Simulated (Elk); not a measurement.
# Find the missing element

Cell vectors (Å):

```
0.0000 2.9259 2.9259
2.9259 0.0000 2.9259
2.9259 2.9259 0.0000
```

| atom | a | b | c |
| --- | --- | --- | --- |
| X | 0.0000 | 0.0000 | 0.0000 |
| S | 0.7500 | 0.7500 | 0.7500 |

Method: TB-mBJ, all-electron APW+lo in Elk 11.2.3 with local patches, scalar-relativistic. k mesh 16×16×16, line width of 0.109 eV, RKmax 7.5.

Independent-particle optical response of a crystal from Kohn-Sham bands on the k mesh, Lorentzian lines, no local fields or excitons; Cartesian axes as in the cell vectors.

| Item | Value |
| --- | --- |
| Line width | 0.1088 eV |
| Further gaussian width | 0.3 eV |

| photon energy (eV) | dielectric imag xx |
| --- | --- |
| 0.8 | 0.76 |
| 1.6 | 1.74 |
| 2.4 | 2.3 |
| 3.2 | 3.77 |
| 4 | 4.68 |
| 4.8 | 4.01 |
| 5.6 | 4.34 |
| 6.4 | 5.49 |
| 7.2 | 5.65 |
| 8 | 6.86 |
| 8.8 | 4.69 |
| 9.6 | 3.32 |
| 10.4 | 2.83 |
| 11.2 | 1.92 |
| 12 | 1.65 |
| 12.8 | 1.5 |
| 13.6 | 1.56 |
| 14.4 | 1.02 |
| 15.2 | 0.76 |
| 16 | 0.66 |
| 16.8 | 0.67 |
| 17.6 | 0.83 |
| 18.4 | 0.93 |
| 19.2 | 0.69 |
| 20 | 0.57 |

Question: All X atoms are one element. Which one was computed?

Answer: Hg; the crystal is HgS (F-43m).

Known limits: filled d bands lie too high at this level, so their transitions start too early; this zinc-blende form is metastable at ambient conditions; this read-out of Elk was held against a second program or published values on a few crystals only; TB-mBJ has no energy functional, levels alone carry meaning; spectra summed at the mesh points alone; narrow gap on a mesh point, low-energy response too large; no spin-orbit coupling on heavy atoms.

Timing: the Elk run behind this (2 atoms in its input) needed 20 s of wall time on one thread of Arm Neoverse V1. Launch command: `OMP_NUM_THREADS=1 elk`. The host was shared with other jobs, which can slow a run.
